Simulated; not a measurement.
The system is SnAu (Yuanjiangite).

```xyz
4
Lattice="4.3140 0.0000 0.0000 -2.1570 3.7360 0.0000 0.0000 0.0000 5.5120" Properties=species:S:1:pos:R:3 pbc="T T T"
Au    0.0000    0.0000    2.7560
Au    0.0000    0.0000    0.0000
Sn    2.1570    1.2453    4.1340
Sn    0.0000    2.4907    1.3780
```

* Program: an electronic-structure code
* Task: relaxation of cell and atoms
* Functional: PBE
* Potentials or basis: built-in PAW
* Cutoff: 420 eV (not typed: the program's choice for these potentials)
* k mesh: 7 × 7 × 5
* Occupations: fermi-dirac, width 0.05 eV
* Spin: no spin polarisation

At the start: volume 22.21 Å³/atom.

Where does the relaxation end?

It ends after 5 steps and the volume is 23.99 Å³/atom (+8.0 %); space group P6_3/mmc (No. 194, to 0.05 Å).

Step by step:
```
step  energy change (eV)  largest force (eV/Å)  volume (Å³)
   1              0.0000                0.0000        88.84
   2             -0.0858                0.0000       100.45
   3             -0.1322                0.0000        96.49
   4             -0.1334                0.0000        95.96
   5             -0.1357                0.0000        95.96
```

Final structure:
```xyz
4
Lattice="4.4225 0.0000 0.0000 -2.2112 3.8300 0.0000 0.0000 0.0000 5.6652" Properties=species:S:1:pos:R:3 pbc="T T T"
Au    0.0000    0.0000    2.8326
Au    0.0000    0.0000    0.0000
Sn    2.2112    1.2767    4.2489
Sn    0.0000    2.5533    1.4163
```

Caveat: the plane-wave basis is chosen anew once the cell has moved, so the energies of steps on either side of that aren't comparable.

Time and hardware: the PBE cell relaxation behind this (4 atoms in its input) needed 11 s (wall time) on 2 threads of Arm Neoverse V2, with a peak memory of 0.41 GiB. Command: `dft run input.yaml --threads 2 --pin off --max-ram 5632MiB --backend cpu --events-out ev --progress --plain --runs-dir out`. The host was shared with other jobs. The program was a development build.
